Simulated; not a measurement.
The system is InAs.

```
CELL_PARAMETERS angstrom
4.31140 0.00000 0.00000
-2.15570 3.73378 0.00000
0.00000 0.00000 7.08879
ATOMIC_POSITIONS crystal
In 0.33333 0.66667 0.00059
In 0.66667 0.33333 0.50059
As 0.33333 0.66667 0.37491
As 0.66667 0.33333 0.87491
```

Measurements of this composition are mostly on another form, of space group No. 216.

| Item | Value |
| --- | --- |
| Program | unnamed code |
| Task | relaxation of cell and atoms |
| Functional | RPBE |
| Dispersion | D3(BJ) |
| Potentials or basis | built-in PAW |
| Cutoff | 420 eV (not typed: the program's choice for these potentials) |
| k mesh | 7 × 7 × 4 |
| Occupations | fermi-dirac, width 0.05 eV |
| Spin | no spin polarisation |

At the start: volume 28.53 Å³/atom.

**Question.** How do energy, volume and symmetry change on relaxing?

**Answer.** It ends after 5 steps and the volume is 25.69 Å³/atom (-10.0 %); space group P6_3mc (No. 186, to 0.05 Å).

Step by step:
```
step  energy change (eV)  largest force (eV/Å)  volume (Å³)
   1              0.0000                0.0074       114.11
   2             -0.2008                0.0277        99.30
   3             -0.2248                0.0069       103.43
   4             -0.2260                0.0018       102.75
   5             -0.2233                0.0018       102.75
```

Final structure:
```
In As
1.0
     4.17162    0.00000    0.00000
    -2.08581    3.61273    0.00000
     0.00000    0.00000    6.81760
In As
2 2
Direct
  0.33333 0.66667 0.00005
  0.66667 0.33333 0.50005
  0.33333 0.66667 0.37545
  0.66667 0.33333 0.87545
```

Caveat: the plane-wave basis is chosen anew once the cell has moved, so the energies of steps on either side of that aren't comparable; the PAW data sets come from PBE, with cores solved anew for the run's functional, which leaves a small shift of forces and pressure.

Timing: the RPBE+D3(BJ) cell relaxation behind this (4 atoms in its input) took 36 s of wall time on 2 threads of Intel Xeon at 2.5 GHz (Skylake/Cascade Lake), with a peak memory of 0.44 GiB. Launch command: `dft run input.yaml --threads 2 --pin off --max-ram 5632MiB --backend cpu --events-out ev --progress --plain --runs-dir out`. The host was shared, and the program was a development build.
